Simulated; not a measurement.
A calculation with the unnamed code. Plane-wave DFT: natural occupations of the f shells on orthogonalised atomic orbitals at the end of the run, rising, by spin; atoms or cell relaxed as the task says.

```
cell
1.0
     5.2038    5.2038    5.2038
    -5.2038    5.2038   -5.2038
    -5.2038   -5.2038    5.2038
Pr Mg S
1 15 16
Direct
  0.5000 0.2500 0.2500
  0.5000 0.9966 0.5034
  0.7534 0.9966 0.2500
  0.5000 0.7500 0.7500
  0.7534 0.7568 0.5034
  0.0000 0.7500 0.2500
  0.5000 0.5034 0.9966
  0.7534 0.5034 0.7568
  0.0068 0.5034 0.5034
  0.2466 0.5034 0.2500
  0.7534 0.2500 0.9966
  0.0000 0.2500 0.7500
  0.2466 0.2500 0.5034
  0.9932 0.9966 0.9966
  0.2466 0.9966 0.7432
  0.2466 0.7432 0.9966
  0.5000 0.9844 0.9844
  0.5000 0.7500 0.2500
  0.7500 0.7500 0.0000
  0.5000 0.5156 0.5156
  0.7657 0.5157 0.2500
  0.0000 0.5000 0.0000
  0.5000 0.2500 0.7500
  0.7656 0.2500 0.5156
  0.0000 0.2500 0.2500
  0.2344 0.2500 0.9844
  0.7500 0.0000 0.7500
  0.0000 0.0000 0.5000
  0.2343 0.9843 0.2500
  0.0000 0.7500 0.7500
  0.2500 0.7500 0.5000
  0.2500 0.5000 0.7500
```

Starting moments (μB): Pr 2; others 0.

- cell charge: 1 e
- spin: collinear
- scf start: searched state
- lower state search: off
- functional: r2SCAN
- wave cutoff: 500 eV
- k mesh: 2, 2, 2
- k shift: 0.5, 0.5, 0.5 mesh steps
- gaussian smearing: 0.02 eV
- task: relax atoms

Problem. How are the f shells occupied at the end?

Solution. 

| shell atom | shell element | shell spin | shell occupation 1 (e) | shell occupation 2 (e) | shell occupation 3 (e) | shell occupation 4 (e) | shell occupation 5 (e) | shell occupation 6 (e) | shell occupation 7 (e) |
| --- | --- | --- | --- | --- | --- | --- | --- | --- | --- |
| 1 | Pr | up | 0 | 0.03 | 0.05 | 0.07 | 0.07 | 0.99 | 0.99 |
| 1 | Pr | down | 0 | 0.02 | 0.02 | 0.02 | 0.05 | 0.05 | 0.05 |

Caveats: 4f shell without a U, which puts 4f levels too near the Fermi level; occupations loosely converged; open f or d shells may hold a state above the lowest; the supercell is small; a known weakness of the program can leave open 4f or 5f shells on a higher state.

Time and hardware: 5 timed runs behind this took 1.2 to 68 s of wall time each (median 4.1 s), on 8 threads of Arm Neoverse V2. For example: r2SCAN cell relaxation (2 atoms), 1.2 s; r2SCAN single point (32 atoms), 4.1 s; r2SCAN phonon run, 10 s; r2SCAN relaxation (32 atoms), 68 s. Launch command: `dft run input.yaml --threads 8 --pin off --max-ram 16384MiB --backend cpu --events-out ev --progress --plain --runs-dir out`. The times give a sense of scale, and aren't a controlled comparison. The hosts were shared, so the times are rough. The program was a development build.
